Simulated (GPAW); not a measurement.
# Ru (P6_3/mmc) in GPAW: a series of runs, part 2 of 2

GPAW 26.7.0. The steps go on from the part before.

## Step 3: Relaxation of cell and atoms, rSCAN+D4

File run.py:

```python
from ase.calculators.mixing import SumCalculator
from ase.filters import FrechetCellFilter
from ase.io import read, write
from ase.optimize import BFGS
from dftd4.ase import DFTD4
from gpaw import GPAW, PW

atoms = read('POSCAR')

calc = GPAW(mode=PW(600),
            xc='MGGA_X_RSCAN+MGGA_C_RSCAN',
            kpts={'size': (8, 8, 5), 'gamma': True},
            occupations={'name': 'fermi-dirac', 'width': 0.05},
            nbands=29,
            convergence={'density': 1e-05, 'energy': 1e-05},
            maxiter=150,
            txt='gpaw.txt')
atoms.calc = SumCalculator([calc, DFTD4(method='rscan')])
opt = BFGS(FrechetCellFilter(atoms), trajectory='relax.traj', logfile='-')
done = opt.run(fmax=0.05, steps=40)
calc.write('gs.gpw')
write('result.traj', atoms)
print('Converged:', done)
print('Cell:', atoms.cell.cellpar().round(4))
print('Volume:', round(atoms.get_volume(), 4))
print(atoms.get_scaled_positions().round(5))
```

File POSCAR:

```
Ru
1.0
    2.7058000000      0.0000000000      0.0000000000
   -1.3529000000      2.3432915376      0.0000000000
    0.0000000000      0.0000000000      4.2819000000
Ru
2
Direct
    0.6666666667      0.3333333333      0.7500000000
    0.3333333333      0.6666666667      0.2500000000
```

Potentials or basis: GPAW PAW data sets (gpaw-data 1.2.1), pw.

The run is started by

```bash
> OMP_NUM_THREADS=1 python run.py
```

gpaw.txt:

```text
__  _  _
 | _ |_)|_||  |
 |__||  | ||/\| - 26.7.0

Input parameters:
  mode=PW(ecut=600.0),
  convergence={'density': 1e-05, 'energy': 1e-05},
  kpts=MonkhorstPack(size=(8, 8, 5), gamma=True),
  maxiter=150,
  nbands=29,
  occupations=Occupations(name='fermi-dirac', width=0.05),
  xc=XC(name='MGGA_X_RSCAN+MGGA_C_RSCAN')

Diagonalizing LCAO Hamiltonian
Converting LCAO to pw mode

          Ru

        Ru

Atoms  # Å, Bohr magnetons
|   | symbol |         x |        y |        z |    initial magnetic moments |
|---|--------|-----------|----------|----------|-----------------------------|
| 0 |     Ru |  1.352900 | 0.781097 | 3.211425 | ( 0.0000,  0.0000,  0.0000) |
| 1 |     Ru | -0.000000 | 1.562194 | 1.070475 | ( 0.0000,  0.0000,  0.0000) |

Unit cell  # Å
| periodic |         x |        y |        z |  lengths |     angles |
|----------|-----------|----------|----------|----------|------------|
|      yes |  2.705800 | 0.000000 | 0.000000 | 2.705800 |  90.000000 |
|      yes | -1.352900 | 2.343292 | 0.000000 | 2.705800 |  90.000000 |
|      yes |  0.000000 | 0.000000 | 4.281900 | 4.281900 | 120.000000 |

Number of symmetries: 12
Symmetry operations  # r_c * U_cc + t_c -> r_c
|    | kind |            matrix            |
|----|------|------------------------------|
|  0 |  σ   |  1, 1, 0,  0,-1, 0,  0, 0, 1 |
|  1 |  S6  |  1, 1, 0, -1, 0, 0,  0, 0,-1 |
|  2 |  E   |  1, 0, 0,  0, 1, 0,  0, 0, 1 |
|  3 |  C2  |  1, 0, 0, -1,-1, 0,  0, 0,-1 |
|  4 |  C2  |  0, 1, 0,  1, 0, 0,  0, 0,-1 |
|  5 |  C3  |  0, 1, 0, -1,-1, 0,  0, 0, 1 |
|  6 |  S6  |  0,-1, 0,  1, 1, 0,  0, 0,-1 |
|  7 |  σ   |  0,-1, 0, -1, 0, 0,  0, 0, 1 |
|  8 |  σ   | -1, 0, 0,  1, 1, 0,  0, 0, 1 |
|  9 |  i   | -1, 0, 0,  0,-1, 0,  0, 0,-1 |
| 10 |  C3  | -1,-1, 0,  1, 0, 0,  0, 0, 1 |
| 11 |  C2  | -1,-1, 0,  0, 1, 0,  0, 0,-1 |
[... 145 lines left out ...]
|          9 |         6.858 |     2.000 |
|         10 |        10.548 |     2.000 |
|         11 |        10.548 |     2.000 |
|         12 |        10.716 |     2.000 |
|         13 |        11.240 |     2.000 |
|         14 |        11.240 |     2.000 |
[... 8 lines left out ...]
|         23 |        32.664 |     0.000 |
|         24 |        37.673 |     0.000 |
|        ... |               |           |
|         28 |        39.483 |     0.000 |

No gap
No difference between direct/indirect transitions

Stress tensor  # eV/Ang^3
|         x |        y |        z |
|-----------|----------|----------|
|  0.014405 | 0.000000 | 0.000000 |
| -0.000000 | 0.014405 | 0.000000 |
|  0.000000 | 0.000000 | 0.024484 |

Forces  # eV/Ang
|        x |        y |        z |
|----------|----------|----------|
| -0.00000 | -0.00000 | -0.00011 |  # Ru   0
|  0.00000 |  0.00000 |  0.00011 |  # Ru   1

Interpolating wave functions to new cell

          Ru

        Ru

Atoms  # Å, Bohr magnetons
|   | symbol |         x |        y |        z |    initial magnetic moments |
|---|--------|-----------|----------|----------|-----------------------------|
| 0 |     Ru |  1.349133 | 0.778922 | 3.199363 | ( 0.0000,  0.0000,  0.0000) |
| 1 |     Ru | -0.000000 | 1.557844 | 1.066456 | ( 0.0000,  0.0000,  0.0000) |

Unit cell  # Å
| periodic |         x |         y |         z |  lengths |     angles |
|----------|-----------|-----------|-----------|----------|------------|
|      yes |  2.698265 |  0.000000 | -0.000000 | 2.698265 |  90.000000 |
|      yes | -1.349133 |  2.336766 | -0.000000 | 2.698265 |  90.000000 |
|      yes | -0.000000 | -0.000000 |  4.265819 | 4.265819 | 120.000000 |

Number of symmetries: 12
Symmetry operations  # r_c * U_cc + t_c -> r_c
|    | kind |            matrix            |
|----|------|------------------------------|
|  0 |  σ   |  1, 1, 0,  0,-1, 0,  0, 0, 1 |
|  1 |  S6  |  1, 1, 0, -1, 0, 0,  0, 0,-1 |
|  2 |  E   |  1, 0, 0,  0, 1, 0,  0, 0, 1 |
|  3 |  C2  |  1, 0, 0, -1,-1, 0,  0, 0,-1 |
|  4 |  C2  |  0, 1, 0,  1, 0, 0,  0, 0,-1 |
|  5 |  C3  |  0, 1, 0, -1,-1, 0,  0, 0, 1 |
|  6 |  S6  |  0,-1, 0,  1, 1, 0,  0, 0,-1 |
|  7 |  σ   |  0,-1, 0, -1, 0, 0,  0, 0, 1 |
|  8 |  σ   | -1, 0, 0,  1, 1, 0,  0, 0, 1 |
|  9 |  i   | -1, 0, 0,  0,-1, 0,  0, 0,-1 |
| 10 |  C3  | -1,-1, 0,  1, 0, 0,  0, 0, 1 |
| 11 |  C2  | -1,-1, 0,  0, 1, 0,  0, 0,-1 |
[... 148 lines left out ...]
|          9 |         6.958 |     2.000 |
|         10 |        10.685 |     2.000 |
|         11 |        10.685 |     2.000 |
|         12 |        10.866 |     2.000 |
|         13 |        11.389 |     2.000 |
|         14 |        11.389 |     2.000 |
[... 8 lines left out ...]
|         23 |        32.883 |     0.000 |
|         24 |        37.993 |     0.000 |
|        ... |               |           |
|         28 |        39.742 |     0.000 |

No gap
No difference between direct/indirect transitions

Stress tensor  # eV/Ang^3
|         x |         y |         z |
|-----------|-----------|-----------|
| -0.003387 |  0.000000 |  0.000000 |
|  0.000000 | -0.003387 | -0.000000 |
|  0.000000 | -0.000000 |  0.002604 |

Forces  # eV/Ang
|       x |        y |        z |
|---------|----------|----------|
| 0.00000 |  0.00000 | -0.00004 |  # Ru   0
| 0.00000 | -0.00000 |  0.00004 |  # Ru   1

Interpolating wave functions to new cell

          Ru

        Ru

Atoms  # Å, Bohr magnetons
|   | symbol |         x |        y |        z |    initial magnetic moments |
|---|--------|-----------|----------|----------|-----------------------------|
| 0 |     Ru |  1.346666 | 0.777498 | 3.190406 | ( 0.0000,  0.0000,  0.0000) |
| 1 |     Ru | -0.000000 | 1.554996 | 1.063472 | ( 0.0000,  0.0000,  0.0000) |

Unit cell  # Å
| periodic |         x |         y |         z |  lengths |     angles |
|----------|-----------|-----------|-----------|----------|------------|
|      yes |  2.693332 |  0.000000 | -0.000000 | 2.693332 |  90.000000 |
|      yes | -1.346666 |  2.332494 |  0.000000 | 2.693332 |  90.000000 |
|      yes | -0.000000 | -0.000000 |  4.253878 | 4.253878 | 120.000000 |

Number of symmetries: 12
Symmetry operations  # r_c * U_cc + t_c -> r_c
|    | kind |            matrix            |
|----|------|------------------------------|
|  0 |  σ   |  1, 1, 0,  0,-1, 0,  0, 0, 1 |
|  1 |  S6  |  1, 1, 0, -1, 0, 0,  0, 0,-1 |
|  2 |  E   |  1, 0, 0,  0, 1, 0,  0, 0, 1 |
|  3 |  C2  |  1, 0, 0, -1,-1, 0,  0, 0,-1 |
|  4 |  C2  |  0, 1, 0,  1, 0, 0,  0, 0,-1 |
|  5 |  C3  |  0, 1, 0, -1,-1, 0,  0, 0, 1 |
|  6 |  S6  |  0,-1, 0,  1, 1, 0,  0, 0,-1 |
|  7 |  σ   |  0,-1, 0, -1, 0, 0,  0, 0, 1 |
|  8 |  σ   | -1, 0, 0,  1, 1, 0,  0, 0, 1 |
|  9 |  i   | -1, 0, 0,  0,-1, 0,  0, 0,-1 |
| 10 |  C3  | -1,-1, 0,  1, 0, 0,  0, 0, 1 |
| 11 |  C2  | -1,-1, 0,  0, 1, 0,  0, 0,-1 |
[... 154 lines left out ...]
|          9 |         7.028 |     2.000 |
|         10 |        10.779 |     2.000 |
|         11 |        10.779 |     2.000 |
|         12 |        10.974 |     2.000 |
|         13 |        11.494 |     2.000 |
|         14 |        11.494 |     2.000 |
[... 8 lines left out ...]
|         23 |        33.037 |     0.000 |
|         24 |        38.213 |     0.000 |
|        ... |               |           |
|         28 |        39.922 |     0.000 |

No gap
No difference between direct/indirect transitions

Stress tensor  # eV/Ang^3
|         x |         y |         z |
|-----------|-----------|-----------|
| -0.015843 |  0.000000 |  0.000000 |
|  0.000000 | -0.015843 |  0.000000 |
|  0.000000 |  0.000000 | -0.013816 |

Forces  # eV/Ang
|        x |        y |        z |
|----------|----------|----------|
| -0.00000 |  0.00000 |  0.00001 |  # Ru   0
|  0.00000 | -0.00000 | -0.00001 |  # Ru   1

# Writing to gs.gpw (mode='')
```

What came out:

```
Free energy                            : -74.1086 eV
Relaxed volume                         : 13.36 Å³/atom
Relaxed cell                           : a = 2.693 Å, b = 2.693 Å, c = 4.254 Å, α = 90.00°, β = 90.00°, γ = 120.00°
Space group after relaxing (to 0.05 Å) : P6_3/mmc (No. 194)
Energy gained by relaxing              : 3.2 meV/atom
Ionic steps                            : 3
Pressure after relaxing                : 0.1 GPa
Band gap on the k mesh                 : none (metal or under the smearing width)
Dispersion energy per atom             : -0.225 eV
```

The path:
```tsv
step	energy change (eV)	largest force (eV/Å)	pressure (GPa)	volume (Å³)
1	0.0000	0.0001	-5.14	27.15
2	-0.0055	0.0000	-2.11	26.90
3	-0.0065	0.0000	0.07	26.72
```

Final structure:
```
Ru
1.0
     2.69333    0.00000    0.00000
    -1.34667    2.33249    0.00000
     0.00000    0.00000    4.25388
Ru
2
Direct
  0.66667 0.33333 0.75000
  0.33333 0.66667 0.25000
```

Levels at points of the mesh, in eV from the Fermi level:
```tsv
k point	band 14	band 15	band 16	band 17	band 18	band 19
(0.00, 0.00, 0.00)	-2.03	-2.03	-1.51	-1.51	1.24	1.24
(0.50, 0.50, 0.00)	-1.83	-1.59	1.48	1.93	2.01	4.33
```

Caveat: the real-space grid changes only in steps as the cell moves; the PAW data sets were made with another functional, which shifts forces and pressure a little; pairwise dispersion overbinds metals, which lowers pressure and volume.

## Step 4: Relaxation of cell and atoms, revPBE+D3

File run.py:

```python
from ase.calculators.mixing import SumCalculator
from ase.filters import FrechetCellFilter
from ase.io import read, write
from ase.optimize import FIRE
from dftd3.ase import DFTD3
from gpaw import GPAW, PW

atoms = read('Ru.xyz')

calc = GPAW(mode=PW(600),
            xc='revPBE',
            kpts={'size': (8, 8, 5), 'gamma': True},
            occupations={'name': 'fermi-dirac', 'width': 0.05},
            nbands=29,
            convergence={'density': 1e-05, 'energy': 1e-05},
            maxiter=150,
            txt='gpaw.txt')
atoms.calc = SumCalculator([calc, DFTD3(method='revpbe', damping='d3zero')])
opt = FIRE(FrechetCellFilter(atoms), trajectory='relax.traj', logfile='-')
done = opt.run(fmax=0.05, steps=100)
calc.write('gs.gpw')
write('result.traj', atoms)
print('Converged:', done)
print('Cell:', atoms.cell.cellpar().round(4))
print('Volume:', round(atoms.get_volume(), 4))
print(atoms.get_scaled_positions().round(5))
```

File Ru.xyz:

```xyz
2
Lattice="2.7058000000 0.0000000000 0.0000000000 -1.3529000000 2.3432915376 0.0000000000 0.0000000000 0.0000000000 4.2819000000" Properties=species:S:1:pos:R:3 pbc="T T T"
Ru     1.3529000001      0.7810971791      3.2114250000
Ru    -0.0000000001      1.5621943585      1.0704750000
```

Potentials or basis: the program's PAW data sets (release 1.2.1) made for this functional, pw.

The run is started by

```bash
> OMP_NUM_THREADS=1 python run.py
```

It converged, with:

| Quantity | Value |
| --- | --- |
| Free energy | -19.7680 eV |
| Relaxed volume | 13.24 Å³/atom |
| Relaxed cell | a = 2.684 Å, b = 2.684 Å, c = 4.242 Å, α = 90.00°, β = 90.00°, γ = 120.00° |
| Space group after relaxing (to 0.05 Å) | P6_3/mmc (No. 194) |
| Energy gained by relaxing | 7.4 meV/atom |
| Ionic steps | 3 |
| Pressure after relaxing | 0.4 GPa |
| Band gap on the k mesh | none (metal or under the smearing width) |
| Dispersion energy per atom | -0.944 eV |

The path:
```csv
step,energy change (eV),largest force (eV/Å),pressure (GPa),volume (Å³)
1,0.0000,0.0001,-7.64,27.15
2,-0.0097,0.0001,-4.69,26.89
3,-0.0149,0.0000,0.36,26.47
```

Final structure:
```yaml
crystal:
  lattice:
    - [2.68418, 0.00000, 0.00000]
    - [-1.34209, 2.32457, 0.00000]
    - [0.00000, 0.00000, 4.24238]
  atoms:
    - { symbol: Ru, position: [0.66667, 0.33333, 0.75000] }
    - { symbol: Ru, position: [0.33333, 0.66667, 0.25000] }
```

Levels at points of the mesh, in eV from the Fermi level:
| k point | band 13 | band 14 | band 15 | band 16 | band 17 | band 18 | band 19 | band 20 |
| --- | --- | --- | --- | --- | --- | --- | --- | --- |
| (0.00, 0.00, 0.00) | -2.48 | -1.97 | -1.97 | -1.45 | -1.45 | 1.21 | 1.21 | 1.38 |
| (0.50, 0.50, 0.00) | -2.12 | -1.81 | -1.55 | 1.47 | 1.91 | 1.98 | 4.21 | 6.35 |

Caveat: the real-space grid changes only in steps as the cell moves; pairwise dispersion overbinds metals, which lowers pressure and volume.

## Step 5: The runs side by side

| task | level | potentials or basis | cell | k mesh | cutoff (eV) | maxiter | data set | optimizer | fmax | max steps | gap on the mesh (eV) | pressure (GPa) | relaxed volume (Å³/atom) |
| --- | --- | --- | --- | --- | --- | --- | --- | --- | --- | --- | --- | --- | --- |
| single point | r2SCAN | GPAW PAW data sets (gpaw-data 1.2.1), other valence, pw | as given | 9 × 9 × 5 | 450 | 80 | Ru 8 | - | - | - | none | 3.1 | - |
| relaxation of cell and atoms | rSCAN+D4 | GPAW PAW data sets (gpaw-data 1.2.1), pw | relaxed | 8 × 8 × 5 | 600 | 150 | - | BFGS | 0.05 eV/Å | 40 | none | 0.1 | 13.36 |
| relaxation of cell and atoms | revPBE+D3 | the program's PAW data sets (release 1.2.1) made for this functional, pw | relaxed | 8 × 8 × 5 | 600 | 150 | - | FIRE | 0.05 eV/Å | 100 | none | 0.4 | 13.24 |

Alike in all rows: no spin polarisation; smearing fermi-dirac 0.05 eV.

Caveats: the PAW data sets were made with another functional, which shifts forces and pressure a little (some runs); the real-space grid changes only in steps as the cell moves (some runs); pairwise dispersion overbinds metals, which lowers pressure and volume (some runs); the cutoff is short for stress and forces, so pressures can be off by a GPa or more (some runs).

Total energies depend on the potentials used, so only differences within one code and one set of settings carry meaning.
